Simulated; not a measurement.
**NbPd3: equation of state**

Aim: scale the cell of NbPd3 up and down at fixed shape and fractional positions, and get the equilibrium volume and bulk modulus with LAPW, PAW and all-electron datasets made for the crystal.

Method: DFT LDA, scalar-relativistic.

### Step 1. The system as given

It takes space group I4/mmm (No. 139, tetragonal). The conventional cell has a = 3.870 Å, b = 3.870 Å, c = 7.960 Å, α = 90.00°, β = 90.00°, γ = 90.00°. Nb (site symmetry 4/mmm) has 12 Pd at 2.74 to 2.78 Å in its first shell of neighbours. Pd (site symmetry -4m2) has 8 Pd at 2.74 to 2.78 Å and 4 Nb at 2.78 Å in its first shell of neighbours. Around Pd (site symmetry 4/mmm) lie 4 Nb at 2.74 Å and 8 Pd at 2.78 Å.

Structure file:

```xyz
4
Lattice="-1.9350 1.9350 3.9800 1.9350 -1.9350 3.9800 1.9350 1.9350 -3.9800" Properties=species:S:1:pos:R:3 pbc="T T T"
Nb    0.0000    0.0000    0.0000
Pd    0.0000    1.9350    1.9900
Pd    1.9350    0.0000    1.9900
Pd    0.0000    0.0000    3.9800
```

Atoms are numbered in the order of the input: Nb1, Pd2, Pd3, Pd4.

### Step 2. Volume × 0.96, LAPW

File input.yaml:

```yaml
crystal:
  lattice:
    - [-1.9088481455, 1.9088481455, 3.9262096223]
    - [1.9088481455, -1.9088481455, 3.9262096223]
    - [1.9088481455, 1.9088481455, -3.9262096223]
  atoms:
    - { symbol: Nb, position: [0.0, 0.0, 0.0] }
    - { symbol: Pd, position: [0.75, 0.25, 0.5] }
    - { symbol: Pd, position: [0.25, 0.75, 0.5] }
    - { symbol: Pd, position: [0.5, 0.5, 0.0] }
kpoints:
  mp_grid: { grid: [15, 15, 15] }
  band_path:
    path:
      - [0.0, 0.0, 0.0]
      - [0.0, 0.0, 0.5]
      - [0.25, 0.25, 0.25]
      - [0.0, 0.5, 0.0]
      - [0.0, 0.0, 0.0]
      - [0.5, 0.5, -0.5]
      - [0.309092968, 0.690907032, -0.309092968]
      - [-0.309092968, 0.309092968, 0.309092968]
      - [0.0, 0.0, 0.0]
    npoints: 5
scf:
  occupations: { method: fermi_dirac, width: 0.03 }
hamiltonian:
  xc: lda
  pseudopotentials: { kind: all_electron, lapw: { basis_error: 0.0005 } }
output:
  forces: true
  stress: true
  eigenvalues: true
```

Command:

```console
> dft run input.yaml --threads 1 --pin off --max-ram 4096MiB --backend cpu --events-out ev --progress --plain --runs-dir out
```

The log of the run, cut to the lines that bear on the results:

```text
LAPW: plane waves up to 8.848 Å⁻¹, error target 5.0e-4 eV per atom; small_component_spin mean_spin; Nb in spheres of 1.350 Å, 29 of its electrons in bands, Dirac shells []; Pd in spheres of 1.350 Å, 28 of its electrons in bands, Dirac shells []
[...]
Pseudopotentials: kind: all_electron
Pseudopotential: Nb, LAPW, valence charge 29, Koelling and Harmon's equation, gaussian nucleus
Pseudopotential: Pd, LAPW, valence charge 28, Koelling and Harmon's equation, gaussian nucleus
Functional definition: SPW92
[...]
Crystal: 4 atoms, lattice volume = 57.224 Å³
Basis set: ecut = 298.2411729029119 eV, 679 PW (Γ), FFT grids on a1+a3, a2+a3, a3, exchange–correlation at level 2
Bands: 68, of which v1, the nominal top of the filled ones, is band 57 counted from 1 (56 counted from 0)
Symmetry: 16 space group operations
Space group: I4/mmm (ITA 139), of the structure as read, at distance tolerance 3.9e-5 Å
k-points: 288 of 3375
[...]
SCF iter   1: F=—  HF=-515379.151163 eV  |F-HF|=—  |Δ(HF+E_count)|=         —  Δρ=8.31e-2  dr2=5.76e0  ethr=5.10e-3  ⟨swp⟩=2.0  Hψ=121990  notcnv=0
[...]
the basis was enlarged: its passes take 1.2 MiB over the memory plan, 1 of 1 planned eigensolver slots
[...]
SCF iter  12: F=-515373.774665 eV  HF=-515373.774665 eV  |F-HF|=1.51e-8  |Δ(HF+E_count)|=   2.57e-8  Δρ=2.99e-6  dr2=9.64e-9  ethr=9.02e-11  ⟨swp⟩=2.0  Hψ=56941  notcnv=0
[...]
NSCF: frozen V_eff on 41 k-points
SCF converged after 12 iterations
Free energy (F): -515373.774665 eV
[...]
E sigma→0 (E₀):  -515373.771927 eV
Entropy (-TS):   -0.005475 eV (-1.369 meV/atom)
Fermi energy:    23.776351 eV
[...]
--- Forces (eV/Å), atoms counted from 1 ---
  atom   1  Nb     0.00000000     0.00000000     0.00000000
  atom   2  Pd     0.00000000     0.00000000     0.00000000
  atom   3  Pd     0.00000000     0.00000000     0.00000000
  atom   4  Pd    -0.00000000     0.00000000    -0.00000000
[...]
--- Stress (GPa, compression-positive) ---
        5.844185       0.000000       0.000000
        0.000000       5.844185       0.000000
        0.000000       0.000000       5.540715
  P = ⅓ Tr σ = 5.7430 GPa (57.430 kbar)
--- Band table (eV; the first three rows and the last of 288) ---
[...]
```

Wall time 8.4 min (1 thread of AMD EPYC 7R43 (Zen 3), shared host); peak memory 3 GiB.

In short: pressure 5.74 GPa; no gap.

### Step 3. Volume × 0.96, PAW

File input.yaml:

```yaml
crystal:
  lattice:
    - [-1.9088481455, 1.9088481455, 3.9262096223]
    - [1.9088481455, -1.9088481455, 3.9262096223]
    - [1.9088481455, 1.9088481455, -3.9262096223]
  atoms:
    - { symbol: Nb, position: [0.0, 0.0, 0.0] }
    - { symbol: Pd, position: [0.75, 0.25, 0.5] }
    - { symbol: Pd, position: [0.25, 0.75, 0.5] }
    - { symbol: Pd, position: [0.5, 0.5, 0.0] }
kpoints:
  mp_grid: { grid: [15, 15, 15] }
scf:
  occupations: { method: fermi_dirac, width: 0.03 }
hamiltonian:
  xc: lda
  pseudopotentials: { kind: paw }
output:
  forces: true
  stress: true
  eigenvalues: true
  efg: { contact_densities: true }
  write_density: true
  write_potential: true
  elf: true
  volumetric_format: npy
```

Command:

```console
> dft run input.yaml --threads 1 --pin off --max-ram 4096MiB --backend cpu --events-out ev --progress --plain --runs-dir out
```

The log of the run, cut to the lines that bear on the results:

```text
Nb, Pd: output.efg is read without spin–orbit coupling, which moves field gradients at and beside such atoms by some per cent and up to a factor of two; PAW files take it under magnetization.noncollinear and magnetization.spin_orbit
[...]
Pseudopotentials: kind: paw
Pseudopotential: Nb, paw, valence charge 13, recommended cutoff 420 eV (normal)
Pseudopotential: Pd, paw, valence charge 18, recommended cutoff 420 eV (normal)
[... 1 set-up line as earlier in the session ...]
[...]
Crystal: 4 atoms, lattice volume = 57.224 Å³
Basis set: ecut = 420 eV, 1097 PW (Γ)
Bands: 41, of which v1, the nominal top of the filled ones, is band 34 counted from 1 (33 counted from 0)
[... 2 set-up lines as earlier in the session ...]
k-points: 288 of 3375
[...]
--- Stress (GPa, compression-positive) ---
        5.819396       0.000000      -0.000000
        0.000000       5.819396      -0.000000
        0.000000       0.000000       5.511728
  P = ⅓ Tr σ = 5.7168 GPa (57.168 kbar)
--- PAW observables at the nuclei: V_zz in 10²¹ V/m², potentials from the cell's mean, atoms counted from 1 ---
  atom   1  Nb V_zz =    -2.330452   η = 0.0000   by run symmetry: allowed
            electrostatic potential = -6147.799517 V   contact ρ = 538590.274626 e/Å³
  atom   2  Pd V_zz =    +1.704143   η = 0.0000   by run symmetry: allowed
            electrostatic potential = -7257.456774 V   contact ρ = 862121.383607 e/Å³
  atom   3  Pd V_zz =    +1.704143   η = 0.0000   by run symmetry: allowed
            electrostatic potential = -7257.456774 V   contact ρ = 862121.383607 e/Å³
  atom   4  Pd V_zz =   -12.002713   η = 0.0000   by run symmetry: allowed
            electrostatic potential = -7257.511729 V   contact ρ = 862128.502217 e/Å³
--- Band table (eV; the first three rows and the last of 288) ---
[...]
```

It took 35 s on 1 thread of AMD EPYC 7R43 (Zen 3), shared host; peak memory 0.77 GiB.

This run gives: pressure 5.72 GPa; no gap; Vzz Nb1 -2.33 (η = 0.00), Pd2 1.70 (η = 0.00), Pd4 -12.00 (η = 0.00) (10²¹ V/m²).

### Step 4. Volume × 0.96, crystal datasets

Changes to input.yaml since step 3:

```diff
@@ -16,3 +16,3 @@
   xc: lda
-  pseudopotentials: { kind: paw }
+  pseudopotentials: { kind: all_electron, datasets: crystal }
 output:
@@ -22,5 +22 @@
   efg: { contact_densities: true }
-  write_density: true
-  write_potential: true
-  elf: true
-  volumetric_format: npy
```

Command:

```console
> dft run input.yaml --threads 1 --pin off --max-ram 4096MiB --backend cpu --events-out ev --progress --plain --runs-dir out
```

The log of the run, cut to the lines that bear on the results:

```text
[...]
Nb, Pd: output.efg is read without spin–orbit coupling, which moves field gradients at and beside such atoms by some per cent and up to a factor of two; PAW files take it under magnetization.noncollinear and magnetization.spin_orbit
[...]
[... 1 set-up line as earlier in the session ...]
Pseudopotential: Nb, paw, valence charge 13, recommended cutoff 280 eV (normal), Koelling and Harmon's equation, gaussian nucleus
Pseudopotential: Pd, paw, valence charge 18, recommended cutoff 280 eV (normal), Koelling and Harmon's equation, gaussian nucleus
[... 1 set-up line as earlier in the session ...]
[...]
Crystal: 4 atoms, lattice volume = 57.224 Å³
Basis set: ecut = 280 eV, 631 PW (Γ)
Bands: 41, of which v1, the nominal top of the filled ones, is band 34 counted from 1 (33 counted from 0)
[... 2 set-up lines as earlier in the session ...]
[...]
--- Stress (GPa, compression-positive) ---
        5.842665       0.000000       0.000000
        0.000000       5.842665       0.000000
       -0.000000      -0.000000       5.539775
  P = ⅓ Tr σ = 5.7417 GPa (57.417 kbar)
--- PAW observables at the nuclei: V_zz in 10²¹ V/m², potentials from the cell's mean, atoms counted from 1 ---
  atom   1  Nb V_zz =    -2.387611   η = 0.0000   by run symmetry: allowed
            electrostatic potential = -6143.765224 V   contact ρ = 538639.233429 e/Å³
  atom   2  Pd V_zz =    +1.666706   η = 0.0000   by run symmetry: allowed
            electrostatic potential = -7253.407134 V   contact ρ = 862111.781443 e/Å³
  atom   3  Pd V_zz =    +1.666706   η = 0.0000   by run symmetry: allowed
            electrostatic potential = -7253.407134 V   contact ρ = 862111.781443 e/Å³
  atom   4  Pd V_zz =   -12.036438   η = 0.0000   by run symmetry: allowed
            electrostatic potential = -7253.450562 V   contact ρ = 862119.019878 e/Å³
--- Band table (eV; the first three rows and the last of 288) ---
[...]
```

It took 3.2 min on 1 thread of AMD EPYC 7R43 (Zen 3), shared host; peak memory 2.3 GiB.

In short: pressure 5.74 GPa; no gap; Vzz Nb1 -2.39 (η = 0.00), Pd2 1.67 (η = 0.00), Pd4 -12.04 (η = 0.00) (10²¹ V/m²).

### Step 5. Volume × 0.99, LAPW

File input.yaml:

```yaml
crystal:
  lattice:
    - [-1.9285283798, 1.9285283798, 3.9666888638]
    - [1.9285283798, -1.9285283798, 3.9666888638]
    - [1.9285283798, 1.9285283798, -3.9666888638]
  atoms:
    - { symbol: Nb, position: [0.0, 0.0, 0.0] }
    - { symbol: Pd, position: [0.75, 0.25, 0.5] }
    - { symbol: Pd, position: [0.25, 0.75, 0.5] }
    - { symbol: Pd, position: [0.5, 0.5, 0.0] }
kpoints:
  mp_grid: { grid: [15, 15, 15] }
  band_path:
    path:
      - [0.0, 0.0, 0.0]
      - [0.0, 0.0, 0.5]
      - [0.25, 0.25, 0.25]
      - [0.0, 0.5, 0.0]
      - [0.0, 0.0, 0.0]
      - [0.5, 0.5, -0.5]
      - [0.309092968, 0.690907032, -0.309092968]
      - [-0.309092968, 0.309092968, 0.309092968]
      - [0.0, 0.0, 0.0]
    npoints: 5
scf:
  occupations: { method: fermi_dirac, width: 0.03 }
hamiltonian:
  xc: lda
  pseudopotentials: { kind: all_electron, lapw: { basis_error: 0.0005 } }
output:
  forces: true
  stress: true
  eigenvalues: true
```

Command:

```console
> dft run input.yaml --threads 1 --pin off --max-ram 4096MiB --backend cpu --events-out ev --progress --plain --runs-dir out
```

The log of the run, cut to the lines that bear on the results:

```text
LAPW: plane waves up to 8.748 Å⁻¹, error target 5.0e-4 eV per atom; small_component_spin mean_spin; Nb in spheres of 1.364 Å, 29 of its electrons in bands, Dirac shells []; Pd in spheres of 1.364 Å, 28 of its electrons in bands, Dirac shells []
[...]
[... 4 set-up lines as earlier in the session ...]
[...]
Crystal: 4 atoms, lattice volume = 59.012 Å³
Basis set: ecut = 291.56719622785494 eV, 679 PW (Γ), FFT grids on a1+a3, a2+a3, a3, exchange–correlation at level 2
Bands: 68, of which v1, the nominal top of the filled ones, is band 57 counted from 1 (56 counted from 0)
[... 1 set-up line as earlier in the session ...]
[...]
SCF iter  11: F=-515373.793693 eV  HF=-515373.793693 eV  |F-HF|=4.32e-8  |Δ(HF+E_count)|=   1.34e-6  Δρ=9.80e-6  dr2=7.34e-8  ethr=6.50e-9  ⟨swp⟩=2.0  Hψ=56944  notcnv=0
[...]
NSCF: frozen V_eff on 41 k-points
SCF converged after 11 iterations
Free energy (F): -515373.793693 eV
[...]
E sigma→0 (E₀):  -515373.790857 eV
Entropy (-TS):   -0.005671 eV (-1.418 meV/atom)
Fermi energy:    22.880650 eV
[...]
--- Forces (eV/Å), atoms counted from 1 ---
  atom   1  Nb     0.00000000     0.00000000     0.00000000
  atom   2  Pd     0.00000000    -0.00000000     0.00000000
  atom   3  Pd    -0.00000000    -0.00000000     0.00000000
  atom   4  Pd    -0.00000000     0.00000000     0.00000000
[...]
--- Stress (GPa, compression-positive) ---
       -2.012758       0.000000      -0.000000
        0.000000      -2.012758       0.000000
       -0.000000       0.000000      -2.259448
  P = ⅓ Tr σ = -2.0950 GPa (-20.950 kbar)
--- Band table (eV; the first three rows and the last of 288) ---
[...]
```

It took 7.4 min on 1 thread of AMD EPYC 7R43 (Zen 3), shared host; peak memory 2.8 GiB.

This run gives: pressure -2.09 GPa; no gap.

### Step 6. Volume × 0.99, PAW

File input.yaml:

```yaml
crystal:
  lattice:
    - [-1.9285283798, 1.9285283798, 3.9666888638]
    - [1.9285283798, -1.9285283798, 3.9666888638]
    - [1.9285283798, 1.9285283798, -3.9666888638]
  atoms:
    - { symbol: Nb, position: [0.0, 0.0, 0.0] }
    - { symbol: Pd, position: [0.75, 0.25, 0.5] }
    - { symbol: Pd, position: [0.25, 0.75, 0.5] }
    - { symbol: Pd, position: [0.5, 0.5, 0.0] }
kpoints:
  mp_grid: { grid: [15, 15, 15] }
scf:
  occupations: { method: fermi_dirac, width: 0.03 }
hamiltonian:
  xc: lda
  pseudopotentials: { kind: paw }
output:
  forces: true
  stress: true
  eigenvalues: true
  efg: { contact_densities: true }
```

Command:

```console
> dft run input.yaml --threads 1 --pin off --max-ram 4096MiB --backend cpu --events-out ev --progress --plain --runs-dir out
```

The log of the run, cut to the lines that bear on the results:

```text
Nb, Pd: output.efg is read without spin–orbit coupling, which moves field gradients at and beside such atoms by some per cent and up to a factor of two; PAW files take it under magnetization.noncollinear and magnetization.spin_orbit
[...]
[... 4 set-up lines as earlier in the session ...]
[...]
Crystal: 4 atoms, lattice volume = 59.012 Å³
Basis set: ecut = 420 eV, 1153 PW (Γ)
Bands: 41, of which v1, the nominal top of the filled ones, is band 34 counted from 1 (33 counted from 0)
[... 2 set-up lines as earlier in the session ...]
k-points: 288 of 3375
[...]
--- Stress (GPa, compression-positive) ---
       -2.022417       0.000000       0.000000
        0.000000      -2.022417       0.000000
        0.000000      -0.000000      -2.273648
  P = ⅓ Tr σ = -2.1062 GPa (-21.062 kbar)
--- PAW observables at the nuclei: V_zz in 10²¹ V/m², potentials from the cell's mean, atoms counted from 1 ---
  atom   1  Nb V_zz =    -2.224708   η = 0.0000   by run symmetry: allowed
            electrostatic potential = -6146.782206 V   contact ρ = 538589.167993 e/Å³
  atom   2  Pd V_zz =    +1.610368   η = 0.0000   by run symmetry: allowed
            electrostatic potential = -7256.608885 V   contact ρ = 862118.306620 e/Å³
  atom   3  Pd V_zz =    +1.610368   η = 0.0000   by run symmetry: allowed
            electrostatic potential = -7256.608885 V   contact ρ = 862118.306620 e/Å³
  atom   4  Pd V_zz =   -11.624233   η = 0.0000   by run symmetry: allowed
            electrostatic potential = -7256.667378 V   contact ρ = 862125.256003 e/Å³
--- Band table (eV; the first three rows and the last of 288) ---
[...]
```

It took 24 s on 1 thread of AMD EPYC 7R43 (Zen 3), shared host; peak memory 0.79 GiB.

In short: pressure -2.11 GPa; no gap; Vzz Nb1 -2.22 (η = 0.00), Pd2 1.61 (η = 0.00), Pd4 -11.62 (η = 0.00) (10²¹ V/m²).

### Step 7. Volume × 0.99, crystal datasets

Changes to input.yaml since step 6:

```diff
@@ -16,3 +16,3 @@
   xc: lda
-  pseudopotentials: { kind: paw }
+  pseudopotentials: { kind: all_electron, datasets: crystal }
 output:
```

Command:

```console
> dft run input.yaml --threads 1 --pin off --max-ram 4096MiB --backend cpu --events-out ev --progress --plain --runs-dir out
```

The log of the run, cut to the lines that bear on the results:

```text
[...]
Nb, Pd: output.efg is read without spin–orbit coupling, which moves field gradients at and beside such atoms by some per cent and up to a factor of two; PAW files take it under magnetization.noncollinear and magnetization.spin_orbit
[...]
[... 4 set-up lines as earlier in the session ...]
[...]
Crystal: 4 atoms, lattice volume = 59.012 Å³
Basis set: ecut = 280 eV, 639 PW (Γ)
Bands: 41, of which v1, the nominal top of the filled ones, is band 34 counted from 1 (33 counted from 0)
[... 2 set-up lines as earlier in the session ...]
[...]
--- Stress (GPa, compression-positive) ---
       -2.013964       0.000000       0.000000
        0.000000      -2.013964       0.000000
        0.000000       0.000000      -2.260647
  P = ⅓ Tr σ = -2.0962 GPa (-20.962 kbar)
--- PAW observables at the nuclei: V_zz in 10²¹ V/m², potentials from the cell's mean, atoms counted from 1 ---
  atom   1  Nb V_zz =    -2.278411   η = 0.0000   by run symmetry: allowed
            electrostatic potential = -6142.762233 V   contact ρ = 538638.156697 e/Å³
  atom   2  Pd V_zz =    +1.583168   η = 0.0000   by run symmetry: allowed
            electrostatic potential = -7252.568173 V   contact ρ = 862108.735008 e/Å³
  atom   3  Pd V_zz =    +1.583168   η = 0.0000   by run symmetry: allowed
            electrostatic potential = -7252.568173 V   contact ρ = 862108.735008 e/Å³
  atom   4  Pd V_zz =   -11.664834   η = 0.0000   by run symmetry: allowed
            electrostatic potential = -7252.615201 V   contact ρ = 862115.784282 e/Å³
--- Band table (eV; the first three rows and the last of 288) ---
[...]
```

It took 2.9 min on 1 thread of AMD EPYC 7R43 (Zen 3), shared host; peak memory 2.3 GiB.

This run gives: pressure -2.10 GPa; no gap; Vzz Nb1 -2.28 (η = 0.00), Pd2 1.58 (η = 0.00), Pd4 -11.66 (η = 0.00) (10²¹ V/m²).

### Step 8. Volume × 1.02, LAPW

File input.yaml:

```yaml
crystal:
  lattice:
    - [-1.947814943, 1.947814943, 4.006358384]
    - [1.947814943, -1.947814943, 4.006358384]
    - [1.947814943, 1.947814943, -4.006358384]
  atoms:
    - { symbol: Nb, position: [0.0, 0.0, 0.0] }
    - { symbol: Pd, position: [0.75, 0.25, 0.5] }
    - { symbol: Pd, position: [0.25, 0.75, 0.5] }
    - { symbol: Pd, position: [0.5, 0.5, 0.0] }
kpoints:
  mp_grid: { grid: [15, 15, 15] }
  band_path:
    path:
      - [0.0, 0.0, 0.0]
      - [0.0, 0.0, 0.5]
      - [0.25, 0.25, 0.25]
      - [0.0, 0.5, 0.0]
      - [0.0, 0.0, 0.0]
      - [0.5, 0.5, -0.5]
      - [0.309092968, 0.690907032, -0.309092968]
      - [-0.309092968, 0.309092968, 0.309092968]
      - [0.0, 0.0, 0.0]
    npoints: 5
scf:
  occupations: { method: fermi_dirac, width: 0.03 }
hamiltonian:
  xc: lda
  pseudopotentials: { kind: all_electron, lapw: { basis_error: 0.0005 } }
output:
  forces: true
  stress: true
  eigenvalues: true
```

Command:

```console
> dft run input.yaml --threads 1 --pin off --max-ram 4096MiB --backend cpu --events-out ev --progress --plain --runs-dir out
```

The log of the run, cut to the lines that bear on the results:

```text
LAPW: plane waves up to 8.652 Å⁻¹, error target 5.0e-4 eV per atom; small_component_spin mean_spin; Nb in spheres of 1.377 Å, 29 of its electrons in bands, Dirac shells []; Pd in spheres of 1.377 Å, 28 of its electrons in bands, Dirac shells []
[...]
[... 4 set-up lines as earlier in the session ...]
[...]
Crystal: 4 atoms, lattice volume = 60.800 Å³
Basis set: ecut = 285.2232293383773 eV, 679 PW (Γ), FFT grids on a1+a3, a2+a3, a3, exchange–correlation at level 2
Bands: 68, of which v1, the nominal top of the filled ones, is band 57 counted from 1 (56 counted from 0)
[... 1 set-up line as earlier in the session ...]
[...]
SCF iter  13: F=-515373.732736 eV  HF=-515373.732736 eV  |F-HF|=2.03e-8  |Δ(HF+E_count)|=   6.43e-8  Δρ=3.38e-6  dr2=1.81e-8  ethr=1.43e-10  ⟨swp⟩=2.0  Hψ=56946  notcnv=0
[...]
NSCF: frozen V_eff on 41 k-points
SCF converged after 13 iterations
Free energy (F): -515373.732736 eV
[...]
E sigma→0 (E₀):  -515373.729789 eV
Entropy (-TS):   -0.005895 eV (-1.474 meV/atom)
Fermi energy:    22.037999 eV
[...]
--- Forces (eV/Å), atoms counted from 1 ---
  atom   1  Nb     0.00000000     0.00000000    -0.00000000
  atom   2  Pd    -0.00000000    -0.00000000     0.00000000
  atom   3  Pd    -0.00000000     0.00000000     0.00000000
  atom   4  Pd    -0.00000000    -0.00000000     0.00000000
[...]
--- Stress (GPa, compression-positive) ---
       -8.564368       0.000000       0.000000
        0.000000      -8.564368       0.000000
        0.000000       0.000000      -8.752387
  P = ⅓ Tr σ = -8.6270 GPa (-86.270 kbar)
--- Band table (eV; the first three rows and the last of 288) ---
[...]
```

It took 8.1 min on 1 thread of AMD EPYC 7R43 (Zen 3), shared host; peak memory 3 GiB.

Result: pressure -8.63 GPa; no gap.

(Continued in part 2 of 2.)
